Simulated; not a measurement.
The system is Co3Mo.

```
Mo Co
1.0
     5.12450    0.00000    0.00000
    -2.56225    4.43795    0.00000
     0.00000    0.00000    4.11250
Mo Co
2 6
Direct
  0.66667 0.33333 0.75000
  0.33333 0.66667 0.25000
  0.67460 0.83730 0.75000
  0.83730 0.16270 0.25000
  0.16270 0.32540 0.75000
  0.32540 0.16270 0.25000
  0.16270 0.83730 0.75000
  0.83730 0.67460 0.25000
```

Alike in all runs: program unnamed; functional PBEsol; potentials or basis built-in PAW; cutoff 420 eV (not typed: the program's choice for these potentials); k mesh 6 × 6 × 7; occupations fermi-dirac, width 0.05 eV.

Starts and where they ended:

| start | free energy over the lowest (meV/atom) | net moment (μB) | site or absolute moments (μB) | gap |
| --- | --- | --- | --- | --- |
| collinear spin, random start of up to 1.8 μB | 0.0 | -1.87 | Mo +0.16; Co -0.40 | none (metal or under the smearing width) |
| no spin polarisation | 3.7 | - | - | none (metal or under the smearing width) |
| collinear spin, antiferromagnetic start of up to 2 μB | 0.0 | -1.87 | Mo +0.16; Co -0.40 | none (metal or under the smearing width) |
| collinear spin, ferromagnetic start of up to 2 μB | 0.0 | 1.87 | Mo -0.16; Co +0.40 | none (metal or under the smearing width) |
| collinear spin, ferrimagnetic start of up to 2 μB | 0.0 | 1.87 | Mo -0.16; Co +0.40 | none (metal or under the smearing width) |
| collinear spin, ferromagnetic start of up to 3.5 μB | 0.0 | 1.87 | Mo -0.16; Co +0.40 | none (metal or under the smearing width) |

Allowing spin polarisation gains 4 meV/atom. A still lower state may exist.

Caveats: the cell is far from rest, so the order of the states can change on relaxing; the starting moments weren't kept (some runs).

Run times: 6 timed runs behind this (PBEsol single point; inputs of 8 atoms) took 4 s to 1.8 min of wall time each (median 27 s), on 4 threads of Arm Neoverse V2. Launch command: `dft run input.yaml --threads 4 --pin off --max-ram 11264MiB --backend cpu --events-out ev --progress --plain --runs-dir out`. The hosts were shared, so the times are rough. The program was a development build.
